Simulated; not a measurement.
**MgO2: the cell at several levels of theory**

An exercise on one series of results from a longer session: the logs are not shown, and one member is left open.

Code: an electronic-structure code. PAW datasets, plane waves, zero pressure. The values are computed, spin-unpolarised, and not measurements.

## Starting point

It is cubic, Pa-3 (No. 205); conventional cell a = 4.829 Å, 9.38 Å³ an atom. Around Mg lie 6 O at 2.07 Å; around O lie 1 O at 1.50 Å and 3 Mg at 2.07 Å.

Structure file:

```xyz
12
Lattice="4.8286 0.0000 0.0000 0.0000 4.8286 0.0000 0.0000 0.0000 4.8286" Properties=species:S:1:pos:R:3 pbc="T T T"
Mg    0.0000    2.4143    2.4143
Mg    2.4143    2.4143    0.0000
Mg    2.4143    0.0000    2.4143
Mg    0.0000    0.0000    0.0000
O     1.9825    0.4318    4.3968
O     0.4318    4.3968    1.9825
O     4.3968    1.9825    0.4318
O     2.8461    2.8461    2.8461
O     1.9825    1.9825    1.9825
O     0.4318    2.8461    4.3968
O     4.3968    0.4318    2.8461
O     2.8461    4.3968    0.4318
```

Set-up of the first run:

The input, input.yaml:

```yaml
crystal:
  lattice:
    - [4.82861247, 0.0, 0.0]
    - [0.0, 4.82861247, 0.0]
    - [0.0, 0.0, 4.82861247]
  atoms:
    - { symbol: Mg, position: [0.0, 0.5, 0.5] }
    - { symbol: Mg, position: [0.5, 0.5, 0.0] }
    - { symbol: Mg, position: [0.5, 0.0, 0.5] }
    - { symbol: Mg, position: [0.0, 0.0, 0.0] }
    - { symbol: O, position: [0.41057556, 0.08942444, 0.91057556] }
    - { symbol: O, position: [0.08942444, 0.91057556, 0.41057556] }
    - { symbol: O, position: [0.91057556, 0.41057556, 0.08942444] }
    - { symbol: O, position: [0.58942444, 0.58942444, 0.58942444] }
    - { symbol: O, position: [0.41057556, 0.41057556, 0.41057556] }
    - { symbol: O, position: [0.08942444, 0.58942444, 0.91057556] }
    - { symbol: O, position: [0.91057556, 0.08942444, 0.58942444] }
    - { symbol: O, position: [0.58942444, 0.91057556, 0.08942444] }
kpoints:
  mp_grid: { grid: [6, 6, 6] }
hamiltonian:
  xc: pbe
scf:
  occupations: { method: fermi_dirac, width: 0.02 }
relax:
  f_tol: 0.005
  cell: {}
```

Started as:

```sh
dft run input.yaml --threads 4 --pin off --max-ram 7372MiB --backend cpu --events-out ev --progress --plain --runs-dir out
```

Steps of the session up to this table: Relaxation with PBE; Relaxation with r2SCAN; PBEsol: cell and atoms; LDA: cell and atoms.

One table of the session follows, with a row left open; its other results are not shown here.

It belongs to the step «The cells side by side». 

```
 level  a (Å)  volume (Å³/atom)
   PBE  4.895             9.774
r2SCAN  4.834             9.413
PBEsol      ?                 ?
   LDA  4.774             9.066
```

Estimate the missing values for PBEsol.

The run gave: a (Å): 4.841; volume (Å³/atom): 9.454. In the column «a (Å)» it lies between r2SCAN (4.834) and PBE (4.895).

From the start to the first minimum the volume moved by +4.2 %. The volume runs from LDA (least) to PBE (most), a spread of 7.8 %, or 2.5 % in length if all axes shared it alike.

Wall times with 12 atoms in the input: LDA relaxation, 44 s; PBEsol relaxation, 55 s; PBE relaxation, 61 s; r2SCAN relaxation, 63 s. They ran on 4 threads of Intel Xeon at 2.5 GHz (Skylake/Cascade Lake). Each time covers all that its run computed. The hosts were shared with other jobs. The program was a development build.
